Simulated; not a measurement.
Crystal: TlBiSe2.

```
Bi Tl Se
1.0
     2.14116    1.23620    7.58498
    -2.14116    1.23620    7.58498
     0.00000   -2.47240    7.58498
Bi Tl Se
1 1 2
Direct
  0.00000 0.00000 0.00000
  0.50000 0.50000 0.50000
  0.26120 0.26120 0.26120
  0.73880 0.73880 0.73880
```

The cell comes from a database or a generator and needn't be the stable form of this composition.

```yaml
Program: an electronic-structure code
Task: relaxation of cell and atoms
Functional: PBE
Dispersion: D3(BJ)
Potentials_or_basis: built-in PAW
Cutoff: "420 eV (not typed: the program's choice for these potentials)"
k_mesh: 7 × 7 × 7
Occupations: fermi-dirac, width 0.05 eV
Spin: no spin polarisation
```

At the start: volume 30.12 Å³/atom.

Question: How do energy, volume and symmetry change on relaxing?

Answer: It ends after 5 steps and the volume is 29.28 Å³/atom (-2.8 %); space group R-3m (No. 166, to 0.05 Å).

Step by step:
```tsv
step	energy change (eV)	largest force (eV/Å)	volume (Å³)
1	0.0000	0.0528	120.46
2	-0.0090	0.0739	117.91
3	-0.0107	0.0350	116.95
4	-0.0113	0.0007	117.13
5	-0.0108	0.0006	117.13
```

Final structure:
```
Bi Tl Se
1.0
     2.12407    1.22633    7.49427
    -2.12407    1.22633    7.49427
     0.00000   -2.45266    7.49427
Bi Tl Se
1 1 2
Direct
  0.00000 0.00000 0.00000
  0.50000 0.50000 0.50000
  0.25966 0.25966 0.25966
  0.74034 0.74034 0.74034
```

Caveat: the plane-wave basis is chosen anew once the cell has moved, so the energies of steps on either side of that aren't comparable.

Time and hardware: the PBE+D3(BJ) cell relaxation behind this (4 atoms in its input) took 38 s of wall time on 2 threads of Intel Xeon at 2.7 GHz, with a peak memory of 0.55 GiB. Launch command: `dft run input.yaml --threads 2 --pin off --max-ram 5632MiB --backend cpu --events-out ev --progress --plain --runs-dir out`. The host was shared, and the program was a development build.
